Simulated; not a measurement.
TlCl:

```xyz
2
Lattice="3.8340 0.0000 0.0000 0.0000 3.8340 0.0000 0.0000 0.0000 3.8340" Properties=species:S:1:pos:R:3 pbc="T T T"
Tl    0.0000    0.0000    0.0000
Cl    1.9170    1.9170    1.9170
```

```yaml
Program: an electronic-structure code
Task: relaxation of cell and atoms
Functional: PBEsol
Potentials_or_basis: all-electron LAPW, scalar-relativistic
Basis_error_allowed: 0.001 eV/atom
k_mesh: 7 × 7 × 7
Occupations: fermi-dirac, width 0.05 eV
Spin: no spin polarisation
```

At the start: volume 28.18 Å³/atom.

Question: Where does the relaxation end?

Answer: Over 5 steps the energy falls by 6.2 meV/atom and the volume is 26.77 Å³/atom (-5.0 %); space group Pm-3m (No. 221, to 0.05 Å).

Step by step:
```
step  energy change (eV)  largest force (eV/Å)  volume (Å³)
   1              0.0000                0.0000        56.36
   2             -0.0107                0.0000        54.57
   3             -0.0125                0.0000        53.42
   4             -0.0125                0.0000        53.55
   5             -0.0125                0.0000        53.55
```

Final structure:
```xyz
2
Lattice="3.7691 0.0000 0.0000 0.0000 3.7691 0.0000 0.0000 0.0000 3.7691" Properties=species:S:1:pos:R:3 pbc="T T T"
Tl    0.0000    0.0000    0.0000
Cl    1.8846    1.8846    1.8846
```

The PBEsol cell relaxation behind this (2 atoms in its input) needed 26 s (wall time) on one thread of Arm Neoverse N1, with a peak memory of 0.27 GiB. Launch command: `dft run input.yaml --threads 1 --pin off --max-ram 3072MiB --backend cpu --events-out ev --progress --plain --runs-dir out`. The host was shared with other jobs. The program was a development build.
